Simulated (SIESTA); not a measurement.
This SIESTA 5.4.2 run on AlAs needs a look.

The input AlAs.fdf:

```
SystemName                      AlAs
SystemLabel                     AlAs
NumberOfSpecies                 2
NumberOfAtoms                   3
%block ChemicalSpeciesLabel
  1  33 As
  2  13 Al
%endblock ChemicalSpeciesLabel

LatticeConstant                 4.0027900700 Ang
%block LatticeParameters
  1.0000000000 1.0000000000 1.0000000000 59.9999999999 59.9999999998 59.9999999997
%endblock LatticeParameters
AtomicCoordinatesFormat         Fractional
%block AtomicCoordinatesAndAtomicSpecies
     0.7500000000     0.7500000000     0.7500000000  1  As
     0.0000000000     0.0000000000     0.0000000000  2  Al
%endblock AtomicCoordinatesAndAtomicSpecies

%block kgrid.MonkhorstPack
    8   0   0  0.0
    0   8   0  0.0
    0   0   8  0.0
%endblock kgrid.MonkhorstPack
%block XC.Mix
  2
  GGA LIBXC-00-GGA_X_SOGGA 1.0 0.0
  GGA LIBXC-00-GGA_C_PBE 0.0 1.0
%endblock XC.Mix
PAO.BasisSize                   DZP
PAO.EnergyShift                 0.005 Ry
Mesh.Cutoff                     500 Ry
OccupationFunction              FD
ElectronicTemperature           0.05 eV
MaxSCFIterations                100
SCF.MustConverge                false
SCF.Mixer.Method                Pulay
SCF.Mixer.Weight                0.25
SCF.Mixer.History               8
SCF.DM.Tolerance                5.0e-05
SCF.H.Tolerance                 1.0e-03 eV
WriteForces                     true
Charge.Mulliken                 end
Charge.Hirshfeld                end
Charge.Voronoi                  end
SaveRho                         true
SaveElectrostaticPotential      true
BandLinesScale                  ReciprocalLatticeVectors
%block BandLines
    1    0.000000   0.000000   0.000000  \Gamma
   12    0.500000   0.000000   0.500000  X
    6    0.500000   0.250000   0.750000  W
    4    0.375000   0.375000   0.750000  K
   13    0.000000   0.000000   0.000000  \Gamma
   11    0.500000   0.500000   0.500000  L
    8    0.625000   0.250000   0.625000  U
    4    0.500000   0.250000   0.750000  W
    9    0.500000   0.500000   0.500000  L
    8    0.375000   0.375000   0.750000  K
    1    0.625000   0.250000   0.625000  U
    4    0.500000   0.000000   0.500000  X
%endblock BandLines
```

Potentials or basis: SG15 1.2 NC or PseudoDojo by element (PBE files), DZP (energy shift 0.005 Ry).

Command:

```sh
$ siesta AlAs.fdf > AlAs.out 2>&1
```

AlAs.out:

```text
Version         : 5.4.2

                           ***********************
                           *  WELCOME TO SIESTA  *
                           ***********************

 NOTE: Siesta V5 introduces some new defaults for basis-set generation
 NOTE: which might lead to slightly different numerical results.
 NOTE: Please see the manual for full details and compatibility measures.

[... 372 lines left out ...]
** Using vlocal for PAOs with L= 2
 POLARIZATION: Iteration to find the polarization
 orbital has failed !!!!!!!!!
 Please try with a Rc no bigger than    1.5101805222009710       Bohr
 ... or try the non-perturbative options (see manual)
Generation of polarization orbital failed
Stopping Program from Node:    0
Generation of polarization orbital failed
Stopping Program from Node:    0

Program received signal SIGABRT: Process abort signal.

Backtrace for this error:
```

Among its messages:

```text
xc_check: WARNING: Pseudopotential generated with GGA PBE functional
```

What happened, and what is wrong with the input?

The input was rejected before any iteration. The input holds a flaw that was put in on purpose: wrong number of atoms.

The SOGGA band structure behind this (2 atoms in its input) lasted 0.23 s of wall time on one thread of Arm Neoverse V2. The host was shared with other jobs.
